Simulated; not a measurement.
# NaIn: levels along high-symmetry lines

```
Na In
1.0
     0.00000    3.66600    3.66600
     3.66600    0.00000    3.66600
     3.66600    3.66600    0.00000
Na In
2 2
Cartesian
  0.0000 0.0000 0.0000
  1.8330 1.8330 1.8330
  3.6660 3.6660 3.6660
  5.4990 5.4990 5.4990
```

Atom numbers follow the list: Na1, Na2, In3, In4.

The cell is COD entry 1538895, as deposited and not checked against the literature; nothing was relaxed.

No spin–orbit coupling, which matters for the heavy atoms here.

Method: DFT, PBEsol, all-electron LAPW, scalar-relativistic.

Numerical set-up: a Γ-centred 9×9×9 k mesh, Fermi–Dirac smearing of 0.08 eV, basis error target 1 meV/atom, no spin polarisation.

Points in fractions of the reciprocal vectors of this cell: Γ (0, 0, 0), X (0.5, 0, 0.5), U (0.625, 0.25, 0.625), K (0.375, 0.375, 0.75), L (0.5, 0.5, 0.5), W (0.5, 0.25, 0.75). The path runs Γ–X–U–K–Γ–L–W–X. Energies are in eV from the Fermi level; (×n) counts levels within 4 meV of each other, which need not be degenerate by symmetry.

**Question.** Is there a gap?

**Answer.** none: bands cross the Fermi level, a metal.

**Question.** List the levels between -5 and 3 eV at the symmetry points.

**Answer.** 
Γ: -0.65, 0.61 (×3), 1.44 (×3)
X: -1.73 (×2), -0.10 (×2)
U: -2.79, -1.43, 0.17, 2.19
K: -2.79, -1.43, 0.17, 2.19
L: -4.89, -0.51 (×2), -0.43, 1.98 (×2)
W: -2.48 (×2), 2.26 (×2), 2.78 (×2)

The run behind this (4 atoms in its input) took 70 s of wall time on one thread of Arm Neoverse V1, with a peak memory of 0.41 GiB. Launch command: `dft run input.yaml --threads 1 --pin off --max-ram 4096MiB --backend cpu --events-out ev --progress --plain --runs-dir out`. The host was shared with other jobs. The program was a development build.
